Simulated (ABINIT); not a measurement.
# HgS (F-43m) in ABINIT: settings compared

The runs below take HgS through band structure, equation of state, with PBE, revPBE+D3(BJ), LDA-VWN, LDA.

Program: ABINIT 10.8.3 (patched build). These are calculated values, not measurements. Logs are shortened: lines on timing, memory, paths and dates and some standing lists are left out, and cuts for length are marked. The log counts tension as positive stress, the text compression.

## (1) The structure

It takes space group F-43m (No. 216, cubic). Conventional cell: a = 5.852 Å, b = 5.852 Å, c = 5.852 Å, α = 90.00°, β = 90.00°, γ = 90.00°. Hg (site symmetry -43m) has 4 S at 2.53 Å as nearest neighbours. S (site symmetry -43m) has 4 Hg at 2.53 Å as nearest neighbours.

Measurements of this composition are mostly on another form, of space group No. 152.

## (2) Band structure, PBE

The input, run.abi:

```
# Datasets: ground state, then fixed potential
ndtset 2

# Pseudopotentials
pp_dirpath "./"
pseudos "Hg.upf, S.upf"

# Structure
acell 4.1377767515 4.1377767515 4.1377767515 Angstrom
rprim
     0.0000000000     0.7071067812     0.7071067812
     0.7071067812     0.0000000000     0.7071067812
     0.7071067812     0.7071067812     0.0000000000
ntypat 2
znucl 80 16
natom 2
typat 1 2
xred
     0.0000000000     0.0000000000     0.0000000000
     0.7500000000     0.7500000000     0.7500000000

# Plane-wave basis
ecut 897.975746 eV

# Exchange and correlation
ixc 11

# Bands and occupations
occopt 3
tsmear 0.05 eV

# SCF cycle
nstep 100

# Output
iomode 3
prtwf 0
prteig 0
prtebands 0
prtden1 1
prtvha1 1
prtvclmb1 1
prtpot1 1
prtelf1 1

# Dataset 1
kptopt1 1
ngkpt1 8 8 8
nshiftk1 1
shiftk1 0.0 0.0 0.0
nband1 17
tolvrs1 1.0e-10

# Dataset 2: bands along G-X-W-K-G-L-U-W-L-K
iscf2 -2
getden2 1
nband2 21
nbdbuf2 2
tolwfr2 1.0e-12
kptopt2 -9
ndivsm2 6
prteig2 1
prtvol2 -3
kptbounds2
     0.0000000000     0.0000000000     0.0000000000
     0.5000000000     0.0000000000     0.5000000000
     0.5000000000     0.2500000000     0.7500000000
     0.3750000000     0.3750000000     0.7500000000
     0.0000000000     0.0000000000     0.0000000000
     0.5000000000     0.5000000000     0.5000000000
     0.6250000000     0.2500000000     0.6250000000
     0.5000000000     0.2500000000     0.7500000000
     0.5000000000     0.5000000000     0.5000000000
     0.3750000000     0.3750000000     0.7500000000
```

Potentials or basis: PseudoDojo NC SR PBE v0.4.1 standard.

Run with:

```bash
$ abinit run.abi > log 2>&1
```

run.abo:

```text
.Version 10.8.3 of ABINIT
 DATASET    1 : space group F-4 3 m (#216); Bravais cF (face-center cubic)
================================================================================
 Values of the parameters that define the memory need for DATASET  1.
     intxc =       0    ionmov =       0      iscf =       7    lmnmax =       7
     lnmax =       7     mgfft =      45  mpssoang =       4    mqgrid =    3001
     natom =       2  nloc_mem =       1    nspden =       1   nspinor =       1
    nsppol =       1      nsym =      24    n1xccc =    2501    ntypat =       2
    occopt =       3   xclevel =       2
       mpw =        3080          nfft =       91125          nkpt =          29
================================================================================
================================================================================

 DATASET    2 : space group F-4 3 m (#216); Bravais cF (face-center cubic)
================================================================================
 Values of the parameters that define the memory need for DATASET  2.
     intxc =       0    ionmov =       0      iscf =      -2    lmnmax =       7
     lnmax =       7     mgfft =      45  mpssoang =       4    mqgrid =    3001
     natom =       2  nloc_mem =       1    nspden =       1   nspinor =       1
    nsppol =       1      nsym =      24    n1xccc =    2501    ntypat =       2
    occopt =       3   xclevel =       2
       mpw =        3101          nfft =       91125          nkpt =         103
================================================================================
================================================================================

--------------------------------------------------------------------------------
------------- Echo of variables that govern the present computation ------------
--------------------------------------------------------------------------------
 -outvars: echo values of preprocessed input variables --------
            acell      7.8192648305E+00  7.8192648305E+00  7.8192648305E+00 Bohr
              amu      2.00590000E+02  3.20660000E+01
             ecut      3.30000000E+01 Hartree
           getden1          0
           getden2          1
             iscf1          7
             iscf2         -2
              ixc          11
           jdtset        1    2
           kptopt1          1
           kptopt2         -9
         kptrlatt        8    0    0      0    8    0      0    0    8
          kptrlen1     6.25541186E+01
          kptrlen2     3.00000000E+01
            natom           2
            nband1         17
            nband2         21
           nbdbuf1          0
           nbdbuf2          2
           ndtset           2
           ndivsm1          0
           ndivsm2          6
            ngfft          45      45      45
             nkpt1         29
             nkpt2        103
            nstep         100
             nsym          24
           ntypat           2
           occopt           3
        prtebands           0
           prteig1          0
           prteig2          1
           prtelf1          1
           prtelf2          0
           prtpot1          1
           prtpot2          0
         prtvclmb1          1
         prtvclmb2          0
           prtvha1          1
           prtvha2          0
           prtvol1          0
           prtvol2         -3
            prtwf           0
            rprim      0.0000000000E+00  7.0710678120E-01  7.0710678120E-01
                       7.0710678120E-01  0.0000000000E+00  7.0710678120E-01
                       7.0710678120E-01  7.0710678120E-01  0.0000000000E+00
           shiftk1     0.00000000E+00  0.00000000E+00  0.00000000E+00
           shiftk2     5.00000000E-01  5.00000000E-01  5.00000000E-01
          spgroup         216
           tolvrs1     1.00000000E-10
           tolvrs2     0.00000000E+00
           tolwfr1     0.00000000E+00
           tolwfr2     1.00000000E-12
           tsmear      1.83746611E-03 Hartree
            typat      1  2
           xangst      0.0000000000E+00  0.0000000000E+00  0.0000000000E+00
                       4.3887750001E+00  4.3887750001E+00  4.3887750001E+00
            xcart      0.0000000000E+00  0.0000000000E+00  0.0000000000E+00
                       8.2935827785E+00  8.2935827785E+00  8.2935827785E+00
             xred      0.0000000000E+00  0.0000000000E+00  0.0000000000E+00
[... 198 lines left out ...]
 mkfilename : getden/=0, take file _DEN from output of DATASET   1.

 Exchange-correlation functional for the present dataset will be:
  GGA: Perdew-Burke-Ernzerhof functional - ixc=11
  J.P.Perdew, K.Burke, M.Ernzerhof, PRL 77, 3865 (1996)

 Real(R)+Recip(G) space primitive vectors, cartesian coordinates (Bohr,Bohr^-1):
 R(1)=  0.0000000  5.5290552  5.5290552  G(1)= -0.0904314  0.0904314  0.0904314
 R(2)=  5.5290552  0.0000000  5.5290552  G(2)=  0.0904314 -0.0904314  0.0904314
 R(3)=  5.5290552  5.5290552  0.0000000  G(3)=  0.0904314  0.0904314 -0.0904314
 Unit cell volume ucvol=  3.3805142E+02 bohr^3
 Angles (23,13,12)=  6.00000000E+01  6.00000000E+01  6.00000000E+01 degrees

 getcut: wavevector=  0.0000  0.0000  0.0000  ngfft=  45  45  45
         ecut(hartree)=     33.000   => boxcut(ratio)=   2.17603
--------------------------------------------------------------------------------

================================================================================
 Non-SCF case, kpt    1 (  0.00000  0.00000  0.00000), residuals and eigenvalues=
  8.02E-13  3.45E-13  2.30E-13  7.78E-13  2.92E-13  7.72E-13  2.66E-13  3.86E-13
  5.28E-13  8.98E-13  6.98E-13  3.44E-13  4.14E-13  3.76E-13  7.89E-13  3.67E-13
  6.45E-13  5.93E-13  5.46E-13  2.83E-11  3.46E-13
 -4.0154E+00 -2.1170E+00 -2.1170E+00 -2.1170E+00 -2.9848E-01 -7.0958E-02
 -7.0958E-02 -7.0958E-02 -3.7374E-02 -3.7374E-02  1.7308E-01  1.8968E-01
  1.8968E-01  1.8968E-01  4.1031E-01  4.1031E-01  4.1031E-01  5.5593E-01
  6.1065E-01  6.1065E-01  6.7010E-01
 Non-SCF case, kpt    2 (  0.02941  0.00000  0.02941), residuals and eigenvalues=
  9.17E-13  2.81E-13  4.61E-13  2.66E-13  3.56E-13  4.89E-13  3.15E-13  2.42E-13
  3.86E-13  3.23E-13  9.01E-13  5.14E-13  3.98E-13  2.43E-13  2.69E-13  3.73E-13
  1.42E-13  8.93E-13  5.65E-13  5.36E-13  2.87E-07
 -4.0154E+00 -2.1170E+00 -2.1170E+00 -2.1170E+00 -2.9826E-01 -7.0988E-02
 -7.0807E-02 -7.0807E-02 -3.7447E-02 -3.7326E-02  1.6725E-01  1.8880E-01
[... 796 lines left out ...]
  4.17E-13  6.31E-13  6.72E-13  1.91E-13  9.12E-13  5.08E-13  4.05E-13  2.78E-13
  5.43E-13  9.38E-13  8.52E-13  8.56E-08  3.37E-04
 -4.0154E+00 -2.1171E+00 -2.1170E+00 -2.1170E+00 -2.7274E-01 -6.1570E-02
 -5.2967E-02 -4.3744E-02 -3.4891E-02 -1.5748E-02  3.0255E-03  8.4176E-02
  1.2370E-01  3.1147E-01  3.6875E-01  4.8179E-01  4.9506E-01  5.2977E-01
  6.1268E-01  6.8253E-01  7.2361E-01
 Non-SCF case, kpt  103 (  0.37500  0.37500  0.75000), residuals and eigenvalues=
  9.20E-13  3.81E-13  9.87E-13  5.38E-13  3.51E-13  3.12E-13  3.22E-13  2.06E-13
  3.53E-13  5.69E-13  2.53E-13  9.81E-13  2.73E-13  8.99E-13  7.40E-13  9.27E-13
  2.83E-13  5.60E-13  7.63E-13  1.03E-08  3.41E-06
 -4.0154E+00 -2.1171E+00 -2.1170E+00 -2.1170E+00 -2.7238E-01 -6.1767E-02
 -5.1996E-02 -4.4754E-02 -3.4492E-02 -1.3914E-02  2.0301E-03  8.4050E-02
  1.2034E-01  3.1216E-01  3.6286E-01  4.8833E-01  5.0214E-01  5.2653E-01
  6.1642E-01  6.8093E-01  7.0986E-01

--- !ResultsGS
iteration_state: {dtset: 2, }
comment   : Summary of ground state results
lattice_vectors:
- [  0.0000000,   5.5290552,   5.5290552, ]
- [  5.5290552,   0.0000000,   5.5290552, ]
- [  5.5290552,   5.5290552,   0.0000000, ]
lattice_lengths: [   7.81926,    7.81926,    7.81926, ]
lattice_angles: [ 60.000,  60.000,  60.000, ] # degrees, (23, 13, 12)
lattice_volume:   3.3805142E+02
convergence: {deltae:  0.000E+00, res2:  0.000E+00, residm:  9.998E-13, diffor:  0.000E+00, }
etotal    :  -1.77665861E+02
entropy   :   0.00000000E+00
fermie    :   1.91788657E-01
cartesian_stress_tensor: null
pressure_GPa: null
xred      :
- [  0.0000E+00,   0.0000E+00,   0.0000E+00, Hg]
- [  7.5000E-01,   7.5000E-01,   7.5000E-01,  S]
cartesian_forces: null
force_length_stats: {min: null, max: null, mean: null, }
...

 Integrated electronic density in atomic spheres:
 ------------------------------------------------
 Atom  Sphere_radius  Integrated_density
    1        2.00000         16.48601634
    2        2.00000          3.86676934
================================================================================

 ----iterations are completed or convergence reached----

 Mean square residual over all n,k,spin=   51.114E-14; max=  99.975E-14
 reduced coordinates (array xred) for    2 atoms
       0.000000000000      0.000000000000      0.000000000000
       0.750000000000      0.750000000000      0.750000000000

 cartesian coordinates (angstrom) at end:
    1      0.00000000000000     0.00000000000000     0.00000000000000
    2      4.38877500011604     4.38877500011604     4.38877500011604
 length scales=  7.819264830483  7.819264830483  7.819264830483 bohr
              =  4.137776751500  4.137776751500  4.137776751500 angstroms
 Eigenvalues (hartree) for nkpt= 103  k points:
 kpt#   1, nband= 21, wtk=  1.00000, kpt=  0.0000  0.0000  0.0000 (reduced coord)
  -4.01543   -2.11703   -2.11703   -2.11703   -0.29848   -0.07096   -0.07096   -0.07096
  -0.03737   -0.03737    0.17308    0.18968    0.18968    0.18968    0.41031    0.41031
   0.41031    0.55593    0.61065    0.61065    0.67010
 kpt#   2, nband= 21, wtk=  1.00000, kpt=  0.0294  0.0000  0.0294 (reduced coord)
  -4.01543   -2.11703   -2.11703   -2.11703   -0.29826   -0.07099   -0.07081   -0.07081
  -0.03745   -0.03733    0.16725    0.18880    0.18880    0.19572    0.40796    0.41128
   0.41128    0.55946    0.60518    0.61059    0.67155
 kpt#   3, nband= 21, wtk=  1.00000, kpt=  0.0588  0.0000  0.0588 (reduced coord)
  -4.01543   -2.11703   -2.11703   -2.11703   -0.29762   -0.07107   -0.07036   -0.07036
  -0.03766   -0.03718    0.15722    0.18625    0.18625    0.20637    0.40157    0.41417
   0.41417    0.56922    0.59209    0.61040    0.67494
 kpt#   4, nband= 21, wtk=  1.00000, kpt=  0.0882  0.0000  0.0882 (reduced coord)
  -4.01543   -2.11703   -2.11703   -2.11703   -0.29657   -0.07118   -0.06962   -0.06962
  -0.03800   -0.03694    0.14659    0.18217    0.18217    0.21793    0.39257    0.41884
   0.41884    0.57384    0.58601    0.61011    0.68001
 kpt#   5, nband= 21, wtk=  1.00000, kpt=  0.1176  0.0000  0.1176 (reduced coord)
[... 381 lines left out ...]
  -0.03526   -0.01971    0.00310    0.09347    0.13212    0.30488    0.38126    0.46398
   0.47787    0.55069    0.61043    0.66776    0.71275
 kpt# 101, nband= 21, wtk=  1.00000, kpt=  0.4000  0.4000  0.7000 (reduced coord)
  -4.01543   -2.11705   -2.11704   -2.11703   -0.27335   -0.06155   -0.05428   -0.04287
  -0.03515   -0.01798    0.00376    0.08733    0.12771    0.30922    0.37479    0.47241
   0.48679    0.53894    0.61067    0.67754    0.72610
 kpt# 102, nband= 21, wtk=  1.00000, kpt=  0.3875  0.3875  0.7250 (reduced coord)
  -4.01543   -2.11705   -2.11704   -2.11704   -0.27274   -0.06157   -0.05297   -0.04374
  -0.03489   -0.01575    0.00303    0.08418    0.12370    0.31147    0.36875    0.48179
   0.49506    0.52977    0.61268    0.68253    0.72361
 kpt# 103, nband= 21, wtk=  1.00000, kpt=  0.3750  0.3750  0.7500 (reduced coord)
  -4.01543   -2.11705   -2.11704   -2.11704   -0.27238   -0.06177   -0.05200   -0.04475
  -0.03449   -0.01391    0.00203    0.08405    0.12034    0.31216    0.36286    0.48833
   0.50214    0.52653    0.61642    0.68093    0.70986

== END DATASET(S) ==============================================================
================================================================================

 -outvars: echo values of variables after computation  --------
            acell      7.8192648305E+00  7.8192648305E+00  7.8192648305E+00 Bohr
           etotal1    -1.7766586079E+02
            fcart1    -0.0000000000E+00 -0.0000000000E+00 -0.0000000000E+00
                      -0.0000000000E+00 -0.0000000000E+00 -0.0000000000E+00
            rprim      0.0000000000E+00  7.0710678120E-01  7.0710678120E-01
                       7.0710678120E-01  0.0000000000E+00  7.0710678120E-01
                       7.0710678120E-01  7.0710678120E-01  0.0000000000E+00
           strten1    -1.4144107418E-04 -1.4144107418E-04 -1.4144107418E-04
                       0.0000000000E+00  0.0000000000E+00  0.0000000000E+00
           xangst      0.0000000000E+00  0.0000000000E+00  0.0000000000E+00
                       4.3887750001E+00  4.3887750001E+00  4.3887750001E+00
             xred      0.0000000000E+00  0.0000000000E+00  0.0000000000E+00
                       7.5000000000E-01  7.5000000000E-01  7.5000000000E-01
 Calculation completed.
```

It took 3.8 min on 1 thread of Arm Neoverse V1, shared host; peak memory 0.17 GiB.

Results:

```yaml
Free_energy: -4834.5344 eV
Pressure: 4.2 GPa
Band_gap_on_the_k_mesh: none (metal or under the smearing width)
Valence_electrons_inside_the_program's_atomic_spheres: Hg 16.49; S 3.87
```

Levels at the corners of the path, in eV from the Fermi level:
| point | band 9 | band 10 | band 11 | band 12 | band 13 | band 14 | band 15 | band 16 | band 17 | band 18 |
| --- | --- | --- | --- | --- | --- | --- | --- | --- | --- | --- |
| Γ | -6.24 | -6.24 | -0.51 | -0.06 | -0.06 | -0.06 | 5.95 | 5.95 | 5.95 | 9.91 |
| X | -6.08 | -5.80 | -4.92 | -2.39 | -2.39 | 3.17 | 3.38 | 8.46 | 10.19 | 10.19 |
| W | -6.30 | -5.46 | -5.21 | -2.88 | -2.38 | 3.76 | 5.25 | 6.70 | 7.82 | 10.56 |
| K | -6.16 | -5.60 | -5.16 | -2.93 | -1.94 | 3.28 | 4.66 | 8.07 | 8.45 | 9.11 |
| Γ | -6.24 | -6.24 | -0.51 | -0.06 | -0.06 | -0.06 | 5.95 | 5.95 | 5.95 | 9.91 |
| L | -6.16 | -5.83 | -5.57 | -1.03 | -1.03 | 1.54 | 6.69 | 6.69 | 6.87 | 10.10 |
| U | -6.16 | -5.60 | -5.16 | -2.93 | -1.94 | 3.28 | 4.66 | 8.07 | 8.45 | 9.11 |
| W | -6.30 | -5.46 | -5.21 | -2.88 | -2.38 | 3.76 | 5.25 | 6.70 | 7.82 | 10.56 |
| L | -6.16 | -5.83 | -5.57 | -1.03 | -1.03 | 1.54 | 6.69 | 6.69 | 6.87 | 10.10 |
| K | -6.16 | -5.60 | -5.16 | -2.93 | -1.94 | 3.28 | 4.66 | 8.07 | 8.45 | 9.11 |

Caveat: spin-orbit coupling is left out, which moves the levels of the heavy elements.

(Continued in part 2 of 3.)
